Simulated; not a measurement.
Vacancy hop by nudged elastic band: SnIr

Run with:

```bash
dft run input.yaml --threads 4 --pin off --max-ram 8192MiB --backend cpu --events-out ev --progress --plain --runs-dir out
```

The input file (plane waves):

```yaml
crystal:
  lattice:
    - [7.96674434, 1.0e-08, 0.0]
    - [-3.98337218, 6.89940076, 0.0]
    - [0.0, 0.0, 5.56070748]
  atoms:
    - { symbol: Sn, position: [0.16140004, 0.33147174, 0.25270616] }
    - { symbol: Sn, position: [0.33558611, 0.16688334, 0.74647419] }
    - { symbol: Ir, position: [0.00247333, 0.00588764, 0.00389548] }
    - { symbol: Ir, position: [-0.0001487, -0.00125022, 0.49933535] }
    - { symbol: Sn, position: [0.16308003, 0.8359615, 0.24822836] }
    - { symbol: Sn, position: [0.32978104, 0.66400938, 0.75655045] }
    - { symbol: Ir, position: [1.454e-05, 0.50156078, 0.00151547] }
    - { symbol: Ir, position: [0.00105696, 0.50006634, 0.49629318] }
    - { symbol: Sn, position: [0.66770476, 0.33175822, 0.24617817] }
    - { symbol: Sn, position: [0.83612825, 0.17057794, 0.75191657] }
    - { symbol: Ir, position: [0.501791, 0.00023033, 0.00206141] }
    - { symbol: Ir, position: [0.49692835, -0.00258208, 0.49690854] }
    - { symbol: Sn, position: [0.66639137, 0.83093314, 0.24855884] }
    - { symbol: Ir, position: [0.49644842, 0.49769706, 0.00111641] }
    - { symbol: Ir, position: [0.498193, 0.4981065, 0.49859389] }
kpoints:
  mp_grid: { grid: [2, 2, 3] }
magnetization:
  spin_polarized: false
scf:
  occupations: { method: fermi_dirac, width: 0.05 }
hamiltonian:
  pseudopotentials: { kind: paw }
  xc: pbe
basis:
  ecutwfc: 420
neb:
  images: 5
  relax_end_points: true
  climbing: true
  f_tol: 0.05
  max_iterations: 40
  order_check: false
  final_atoms:
    - { symbol: Sn, position: [0.16140004, 0.33147174, 0.25270616] }
    - { symbol: Sn, position: [0.82904311, 0.6642941, 0.74313634] }
    - { symbol: Ir, position: [0.00247333, 0.00588764, 0.00389548] }
    - { symbol: Ir, position: [-0.0001487, -0.00125022, 0.49933535] }
    - { symbol: Sn, position: [0.16308003, 0.8359615, 0.24822836] }
    - { symbol: Sn, position: [0.32978104, 0.66400938, 0.75655045] }
    - { symbol: Ir, position: [1.454e-05, 0.50156078, 0.00151547] }
    - { symbol: Ir, position: [0.00105696, 0.50006634, 0.49629318] }
    - { symbol: Sn, position: [0.66770476, 0.33175822, 0.24617817] }
    - { symbol: Sn, position: [0.83612825, 0.17057794, 0.75191657] }
    - { symbol: Ir, position: [0.501791, 0.00023033, 0.00206141] }
    - { symbol: Ir, position: [0.49692835, -0.00258208, 0.49690854] }
    - { symbol: Sn, position: [0.66639137, 0.83093314, 0.24855884] }
    - { symbol: Ir, position: [0.49644842, 0.49769706, 0.00111641] }
    - { symbol: Ir, position: [0.498193, 0.4981065, 0.49859389] }
```

Origin of the cell: a database entry, scaled a little.

The cell is 2×2×1 cells of SnIr with one Sn taken out; atom 2 (Sn) hops into the empty site, 3.95 Å away before the end points are relaxed. All atoms were shaken by about 0.02 Å first.

Output (shortened):

```
SCF iter   1: F=—  HF=-137651.027698 eV  Δρ=8.42e-3  dr2=1.43e-1  defer=32
SCF iter   2: F=—  HF=-137651.022372 eV  Δρ=3.29e-3  dr2=3.34e-2  defer=108
SCF iter   3: F=—  HF=-137651.016816 eV  Δρ=1.42e-3  dr2=7.03e-3  defer=108
[… 3 lines left out …]
SCF iter   7: F=—  HF=-137651.016110 eV  Δρ=3.29e-5  dr2=6.02e-6  defer=108
SCF iter   8: F=—  HF=-137651.016109 eV  Δρ=1.12e-5  dr2=5.86e-7  defer=108
SCF iter   9: F=-137651.016109 eV  HF=-137651.016109 eV  Δρ=3.21e-6  dr2=3.74e-8
NEB iter   1: max|band force component| = 7.975e1 eV/Å  barrier→ = 34.8122 eV  barrier← = 34.8138 eV  Δτ_max = 0.1995 Å  (80 SCF iters)
NEB iter   2: max|band force component| = 2.889e1 eV/Å  barrier→ = 11.8432 eV  barrier← = 11.8448 eV  Δτ_max = 0.1953 Å  (51 SCF iters)
NEB iter   3: max|band force component| = 1.672e1 eV/Å  barrier→ = 6.4498 eV  barrier← = 6.4514 eV  Δτ_max = 0.1970 Å  (47 SCF iters)
NEB iter   4: max|band force component| = 8.453e0 eV/Å  barrier→ = 3.4551 eV  barrier← = 3.4567 eV  Δτ_max = 0.1992 Å  (48 SCF iters)
NEB iter   5: max|band force component| = 3.512e0 eV/Å  barrier→ = 2.2432 eV  barrier← = 2.2448 eV  Δτ_max = 0.1958 Å  (47 SCF iters)
NEB iter   6: max|band force component| = 1.569e0 eV/Å  barrier→ = 1.8878 eV  barrier← = 1.8894 eV  Δτ_max = 0.1949 Å  (46 SCF iters)
NEB iter   7: max|band force component| = 7.064e-1 eV/Å  barrier→ = 1.8151 eV  barrier← = 1.8168 eV  Δτ_max = 0.1296 Å  (42 SCF iters)
NEB iter   8: max|band force component| = 4.130e-1 eV/Å  barrier→ = 1.6714 eV  barrier← = 1.6730 eV  CI = image 3  Δτ_max = 0.1989 Å  (42 SCF iters)
NEB iter   9: max|band force component| = 5.335e-1 eV/Å  barrier→ = 1.6449 eV  barrier← = 1.6465 eV  CI = image 3  Δτ_max = 0.0846 Å  (42 SCF iters)
NEB iter  10: max|band force component| = 2.847e-1 eV/Å  barrier→ = 1.6274 eV  barrier← = 1.6290 eV  CI = image 3  Δτ_max = 0.0994 Å  (40 SCF iters)
NEB iter  11: max|band force component| = 1.163e-1 eV/Å  barrier→ = 1.6229 eV  barrier← = 1.6245 eV  CI = image 3  Δτ_max = 0.0680 Å  (40 SCF iters)
NEB iter  12: max|band force component| = 7.925e-2 eV/Å  barrier→ = 1.6146 eV  barrier← = 1.6162 eV  CI = image 3  Δτ_max = 0.0787 Å  (38 SCF iters)
NEB iter  13: max|band force component| = 1.565e-1 eV/Å  barrier→ = 1.6032 eV  barrier← = 1.6048 eV  CI = image 3  Δτ_max = 0.0393 Å  (41 SCF iters)
NEB iter  14: max|band force component| = 1.288e-1 eV/Å  barrier→ = 1.6024 eV  barrier← = 1.6041 eV  CI = image 3  Δτ_max = 0.0393 Å  (35 SCF iters)
NEB iter  15: max|band force component| = 9.221e-2 eV/Å  barrier→ = 1.6021 eV  barrier← = 1.6037 eV  CI = image 3  Δτ_max = 0.0116 Å  (37 SCF iters)
NEB iter  16: max|band force component| = 3.977e-2 eV/Å  barrier→ = 1.6010 eV  barrier← = 1.6026 eV  CI = image 3  Δτ_max = 0.0000 Å  (32 SCF iters)
--- NEB band (7 images, 16 band iterations, 708 SCF iterations, 143 more in tests of the images' electronic states and relaxations of end points) ---
  forward barrier  = 1.601031 eV
  backward barrier = 1.602640 eV
  lagrangian_above_aufbau_ev (what the smearing adds, to first order; not taken off the barriers): saddle image -0.031157 eV, end points -0.045894 and -0.047529 eV
  climbing image's point = of an order that was not read
  energies are F+E_penalty+E_count in eV, relative to image 0
  image     s (Å)  Δ vs image 0  max|band force component| (eV/Å)
      0    0.0000      0.000000                                 —
      1    1.0347      0.067217                          1.379e-2
      2    2.0696      1.159025                          1.845e-2
  *   3    3.1046      1.601031                          3.977e-2
      4    4.0780      1.209047                          7.887e-3
      5    5.0516      0.094951                          7.467e-3
      6    6.0252     -0.001609                                 —
```

The converged band:

| image | path over all atoms (Å) | ΔF (eV) | Sn x | y | z (Å) |
| --- | --- | --- | --- | --- | --- |
| 0 | 0.00 | 0.000 | 1.97 | 1.16 | 4.18 |
| 1 | 1.03 | 0.067 | 2.15 | 1.37 | 4.05 |
| 2 | 2.07 | 1.159 | 2.81 | 1.91 | 4.12 |
| 3 | 3.10 | 1.601 | 3.53 | 2.57 | 4.17 |
| 4 | 4.08 | 1.209 | 3.73 | 3.46 | 4.22 |
| 5 | 5.05 | 0.095 | 3.86 | 4.29 | 4.26 |
| 6 | 6.03 | -0.002 | 3.98 | 4.59 | 4.32 |

Relaxed start, forces in eV/Å:

```xyz
15
Lattice="7.967 0.000 0.000 -3.983 6.899 0.000 0.000 0.000 5.561" Properties=species:S:1:pos:R:3:forces:R:3 pbc="T T T" image=0
Sn    0.010    2.290    1.388    0.001   -0.001    0.002
Sn    1.972    1.157    4.175    0.002   -0.001    0.000
Ir   -0.092   -0.011   -0.091    0.002    0.002    0.002
Ir    0.074   -0.137    2.824   -0.001   -0.007   -0.001
Sn   -2.042    5.722    1.175   -0.003    0.000    0.000
Sn    0.008    4.609    4.388   -0.003    0.000   -0.001
Ir   -2.101    3.349   -0.066    0.001    0.001   -0.002
Ir   -1.962    3.590    2.845   -0.002   -0.001    0.001
Sn    3.980    2.352    1.604   -0.002    0.002    0.001
Sn    5.968    1.134    3.952   -0.003    0.003    0.001
Ir    4.049    0.146    0.012    0.002   -0.002    0.003
Ir    3.883   -0.132    2.769    0.003    0.000   -0.003
Sn    2.004    5.738    1.394   -0.001    0.001    0.001
Ir    2.146    3.453   -0.044    0.003    0.004    0.000
Ir    1.950    3.524    2.870    0.000   -0.003   -0.003
```

Highest image (3), forces in eV/Å:

```xyz
15
Lattice="7.967 0.000 0.000 -3.983 6.899 0.000 0.000 0.000 5.561" Properties=species:S:1:pos:R:3:forces:R:3 pbc="T T T" image=3
Sn   -0.037    2.071    1.494   -0.005   -0.003   -0.001
Sn    3.527    2.566    4.169   -0.022    0.040    0.002
Ir    0.300   -0.109   -0.102   -0.001    0.005    0.010
Ir    0.228   -0.227    2.879   -0.002    0.001   -0.004
Sn   -1.810    5.643    1.392    0.004   -0.001    0.000
Sn   -0.421    4.840    4.170    0.008    0.021    0.000
Ir   -2.093    3.262    0.031   -0.026    0.001    0.003
Ir   -2.169    3.309    2.792    0.004   -0.005   -0.004
Sn    3.606    2.515    1.389    0.017    0.012    0.006
Sn    6.260    0.983    4.173    0.003   -0.005   -0.008
Ir    4.007    0.224   -0.014    0.020   -0.038   -0.002
Ir    4.088    0.187    2.751    0.005   -0.022   -0.002
Sn    2.155    5.886    1.284   -0.010    0.012    0.003
Ir    1.554    3.612   -0.010    0.000   -0.005   -0.005
Ir    1.625    3.737    2.788    0.005   -0.014    0.002
```

Relaxed end, forces in eV/Å:

```xyz
15
Lattice="7.967 0.000 0.000 -3.983 6.899 0.000 0.000 0.000 5.561" Properties=species:S:1:pos:R:3:forces:R:3 pbc="T T T" image=6
Sn    0.035    2.281    1.534    0.004   -0.002   -0.001
Sn    3.975    4.591    4.317   -0.001   -0.001    0.000
Ir   -0.025    0.136   -0.093   -0.002   -0.005    0.003
Ir    0.120   -0.076    2.823   -0.002    0.002   -0.003
Sn   -2.000    5.791    1.157    0.002    0.001   -0.001
Sn   -0.006    4.591    4.310   -0.002    0.004    0.000
Ir   -1.996    3.277    0.019   -0.003    0.007    0.000
Ir   -2.002    3.609    2.774    0.002   -0.004    0.003
Sn    3.934    2.281    1.528    0.002    0.000   -0.004
Sn    5.967    1.148    3.931    0.000    0.000    0.002
Ir    3.993    0.133   -0.093   -0.001   -0.004   -0.001
Ir    3.846   -0.074    2.822    0.001   -0.003    0.002
Sn    1.983    5.756    1.351    0.002    0.005    0.000
Ir    1.982    3.270   -0.060    0.000    0.005   -0.001
Ir    1.988    3.501    2.856   -0.002   -0.007    0.002
```

Barrier of this path: 1.60 eV forwards, 1.60 eV backwards, after 16 band iterations.

Caveats: no moments, though an odd count or open d shells may carry them; no spin-orbit coupling, though heavy elements are present; the k mesh is coarse if the cell is a metal; a small cell with a neutral vacancy and no spin, whose shape can make like sites unlike; the cell is held at a rescaled volume, and strain moves barriers; the hop was drawn among near neighbours and need not be the easiest path; few images and a loose tolerance, and neither the top nor the ends were tested for their order.

It ran for 10 min on 4 threads of Intel(R) Xeon(R) Platinum 8375C CPU @ 2.90GHz (Ice Lake), on a shared host, peak memory 2.1 GiB, from the program's own first density.
